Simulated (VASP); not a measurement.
## TaGe2: relaxation of cell and atoms with PBE

TaGe2:

```
CELL_PARAMETERS angstrom
4.93800 0.00000 0.00000
-2.46900 4.27643 0.00000
0.00000 0.00000 6.73000
ATOMIC_POSITIONS crystal
Ta 0.50000 0.00000 0.50000
Ta 0.50000 0.50000 0.83333
Ta 0.00000 0.50000 0.16667
Ge 0.16400 0.32800 0.50000
Ge 0.83600 0.16400 0.83333
Ge 0.67200 0.83600 0.16667
Ge 0.83600 0.67200 0.50000
Ge 0.16400 0.83600 0.83333
Ge 0.32800 0.16400 0.16667
```

```json
{"Program": "VASP 6.6.1", "Task": "relaxation of cell and atoms", "Functional": "PBE", "Potentials or basis": "VASP PAW PBE potentials, release 64 (Ta_pv, Ge_d)", "Cutoff": "520 eV", "k mesh": "6 × 6 × 4", "Occupations": "gaussian, width 0.1 eV", "Spin": "no spin polarisation", "Further INCAR settings": "ALGO = Normal; EDIFF = 1e-06; IBRION = 2; EDIFFG = -0.01; NSW = 90; ISIF = 3"}
```

```yaml
Relaxed_volume: 16.41 Å³/atom
Relaxed_cell: a = 5.005 Å, b = 5.005 Å, c = 6.808 Å, α = 90.00°, β = 90.00°, γ = 120.00°
Space_group_after_relaxing_to_0.05_Å: P6_222 (No. 180)
Energy_gained_by_relaxing: 11.8 meV/atom
Ionic_steps: 10
Pressure_after_relaxing: 0.0 GPa
Band_gap_on_the_k_mesh: none (metal or under the smearing width)
```

Forces in eV/Å, atoms in the order of the input:
```
Ta   0.000  0.000  0.000
Ta   0.000  0.000  0.000
Ta   0.000  0.000  0.000
Ge   0.000  0.002  0.000
Ge  -0.002  0.001  0.000
Ge  -0.002 -0.001  0.000
Ge   0.000 -0.002  0.000
Ge   0.002 -0.001  0.000
Ge   0.002  0.001  0.000
```

The path:
| step | energy change (eV) | largest force (eV/Å) | pressure (GPa) | volume (Å³) |
| --- | --- | --- | --- | --- |
| 1 | 0.0000 | 0.0100 | 6.35 | 142.12 |
| 2 | 0.0790 | 0.0907 | -7.05 | 155.38 |
| 3 | -0.1047 | 0.0448 | -0.06 | 147.62 |
| 4 | -0.1047 | 0.0442 | 0.06 | 147.50 |
| 5 | -0.1061 | 0.0202 | 0.05 | 147.64 |
| 6 | -0.1062 | 0.0230 | 0.07 | 147.63 |
| 7 | -0.1063 | 0.0106 | -0.09 | 147.77 |
| 8 | -0.1063 | 0.0119 | -0.08 | 147.76 |
| 9 | -0.1063 | 0.0008 | 0.10 | 147.68 |
| 10 | -0.1063 | 0.0023 | -0.04 | 147.69 |

Final structure:
```cif
data_structure
_symmetry_space_group_name_H-M 'P 1'
_symmetry_Int_Tables_number 1
_cell_length_a 5.0049
_cell_length_b 5.0049
_cell_length_c 6.8081
_cell_angle_alpha 90.000
_cell_angle_beta 90.000
_cell_angle_gamma 120.000
_cell_volume 147.69
loop_
_atom_site_label
_atom_site_type_symbol
_atom_site_fract_x
_atom_site_fract_y
_atom_site_fract_z
_atom_site_occupancy
Ta1 Ta 0.50000 0.00000 0.50000 1
Ta2 Ta 0.50000 0.50000 0.83333 1
Ta3 Ta 0.00000 0.50000 0.16667 1
Ge1 Ge 0.16443 0.32885 0.50000 1
Ge2 Ge 0.83557 0.16443 0.83333 1
Ge3 Ge 0.67115 0.83557 0.16667 1
Ge4 Ge 0.83557 0.67115 0.50000 1
Ge5 Ge 0.16443 0.83557 0.83333 1
Ge6 Ge 0.32885 0.16443 0.16667 1
```

Levels at points of the mesh, in eV from the Fermi level:
```tsv
k point	band 55	band 56	band 57	band 58	band 59	band 60	band 61	band 62	band 63	band 64
(0.00, 0.00, 0.00)	-2.29	-2.29	-2.13	-2.13	-1.56	0.88	2.30	2.54	2.54	3.01
(0.50, 0.00, 0.00)	-1.87	-1.04	-0.48	0.09	0.14	0.79	0.87	1.30	1.80	1.83
(0.00, 0.00, 0.50)	-2.17	-1.89	-1.89	-1.75	1.02	1.02	2.05	2.05	2.73	2.93
(0.50, 0.00, 0.50)	-1.92	-1.90	-1.88	-0.67	-0.33	1.19	1.54	1.87	1.95	2.14
```

Wall time 9.7 min on 2 MPI ranks on Intel(R) Xeon(R) Platinum 8259CL CPU @ 2.50GHz (Skylake/Cascade Lake) (shared host), peak memory 0.37 GiB a rank.

Spin-orbit coupling is left out, which matters for the levels of Ta. PBE usually gives volumes a little too large and moduli too small.
